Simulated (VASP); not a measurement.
MgTe, 4 atoms in the cell. The structure is hexagonal, space group P6_3mc (No. 186). The conventional cell has a = 4.520 Å, b = 4.520 Å, c = 7.330 Å, α = 90.00°, β = 90.00°, γ = 120.00°. Te (site symmetry 3m) is surrounded by 4 Mg at 2.74 to 2.82 Å. Mg (site symmetry 3m) has 4 Te at 2.74 to 2.82 Å as nearest neighbours. 

| Item | Value |
| --- | --- |
| Program | VASP 6.6.1 |
| Task | band structure |
| Functional | PBE |
| Potentials or basis | VASP PAW PBE potentials, release 64 (Te, Mg) |
| Cutoff | 520 eV |
| k mesh | 7 × 7 × 4 |
| Occupations | fermi-dirac, width 0.05 eV |
| Spin | no spin polarisation |
| Further INCAR settings | ALGO = Fast; EDIFF = 1e-06; NBANDS = 16 |

Potentials or basis: VASP PAW PBE potentials, release 64 (Te, Mg).

Launch:

```bash
$ cat potpaw_PBE.64/Te/POTCAR potpaw_PBE.64/Mg/POTCAR > POTCAR
$ cp INCAR.step1 INCAR
$ cp KPOINTS.step1 KPOINTS
$ mpirun -np 1 vasp_std > vasp.out
$ cp INCAR.step2 INCAR
$ cp KPOINTS.step2 KPOINTS
$ mpirun -np 1 vasp_std > vasp.out
```

Hardware: 1 thread of Intel(R) Xeon(R) Platinum 8259CL CPU @ 2.50GHz (Skylake/Cascade Lake) (shared host).

**Question.** Estimate the wall time of this run.

**Answer.** Wall time 2 min on 1 thread of Intel(R) Xeon(R) Platinum 8259CL CPU @ 2.50GHz (Skylake/Cascade Lake) (shared host), peak memory 0.36 GiB. Counts: scf iterations 8, k points 90.
